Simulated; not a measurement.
# SnPt3 (Pm-3m): other levels of theory at one geometry

One table from this session's results is given with a row withheld; the runs are named, their logs left out.

Program: an electronic-structure code. Level of theory: DFT at several levels, plane waves, PAW. These are calculated values, not measurements.

## The system as given

Symmetry: Pm-3m, No. 221, cubic system. Conventional cell: a = 4.061 Å, b = 4.061 Å, c = 4.061 Å, α = 90.00°, β = 90.00°, γ = 90.00°. Sn (site symmetry m-3m) has 12 Pt at 2.87 Å in its first shell of neighbours. Pt (site symmetry 4/mmm) is surrounded by 4 Sn at 2.87 Å and 8 Pt at 2.87 Å.

Coordinates:

```cif
data_structure
_symmetry_space_group_name_H-M 'P 1'
_symmetry_Int_Tables_number 1
_cell_length_a 4.0609
_cell_length_b 4.0609
_cell_length_c 4.0609
_cell_angle_alpha 90.000
_cell_angle_beta 90.000
_cell_angle_gamma 90.000
_cell_volume 66.97
loop_
_atom_site_label
_atom_site_type_symbol
_atom_site_fract_x
_atom_site_fract_y
_atom_site_fract_z
_atom_site_occupancy
Sn1 Sn 0.00000 0.00000 0.00000 1
Pt1 Pt 0.00000 0.50000 0.50000 1
Pt2 Pt 0.50000 0.00000 0.50000 1
Pt3 Pt 0.50000 0.50000 0.00000 1
```

This cell comes from an earlier session at PBE: 16.742 Å³/atom at -0.05 GPa, on a 8×8×8 mesh, no gap.

Levels to run: PBE+SOC; r²SCAN; PBEsol; LDA. Hardware: 4 threads of AMD EPYC 9R45 (Zen 5), shared host.

Set-up of the first run:

Input file input.yaml:

```yaml
crystal:
  lattice:
    - [4.0609213536, 0.0, 0.0]
    - [0.0, 4.0609213536, 0.0]
    - [0.0, 0.0, 4.0609213536]
  atoms:
    - { symbol: Sn, position: [0.0, 0.0, 0.0] }
    - { symbol: Pt, position: [0.0, 0.5, 0.5] }
    - { symbol: Pt, position: [0.5, 0.0, 0.5] }
    - { symbol: Pt, position: [0.5, 0.5, 0.0] }
basis:
  ecutwfc: 420
  ecutrho_ratio: 4
kpoints:
  mp_grid: { grid: [8, 8, 8] }
hamiltonian:
  xc: pbe
scf:
  occupations: { method: gaussian, width: 0.05 }
output:
  forces: true
  stress: true
  eigenvalues: true
  populations: true
  dos: { projected: true, de: 0.02 }
  write_density: true
  write_potential: true
  elf: true
  volumetric_format: npy
magnetization:
  noncollinear: true
  spin_orbit: true
```

The run is started by

```bash
> dft run input.yaml --threads 4 --pin off --max-ram 7168MiB --backend cpu --events-out ev --progress --plain --runs-dir out
```

Steps of the session up to this table: PBE+SOC; r²SCAN; PBEsol; LDA.

One table of the session follows, with a row left open; its other results are not shown here.

| level | pressure (GPa) |
| --- | --- |
| PBE | 0.0 |
| LDA | -12.6 |
| PBEsol | -8.4 |
| PBE+SOC | -0.2 |
| r²SCAN | ? |

**Question.** Estimate the row for r²SCAN.

**Answer.** pressure (GPa): -5.5. In the column «pressure (GPa)» it lies between PBEsol (-8.4) and PBE+SOC (-0.2).

The pressure runs from -12.6 GPa (LDA) to 0.0 GPa (PBE); a negative pressure means that level wants a smaller cell, a positive one a larger cell. Total energies of different levels have different zeros and can't be compared.

Wall times with 4 atoms in the input: PBEsol single point, 0.91 s; LDA single point, 0.93 s; r2SCAN single point, 1.9 s; PBE single point with spin-orbit coupling, 6.6 s; PBE single point, 7.1 s. They ran on 4 threads of AMD EPYC 9R45 (Zen 5). The times give a sense of scale, and aren't a controlled comparison. The machines were shared, and the program was a development build.
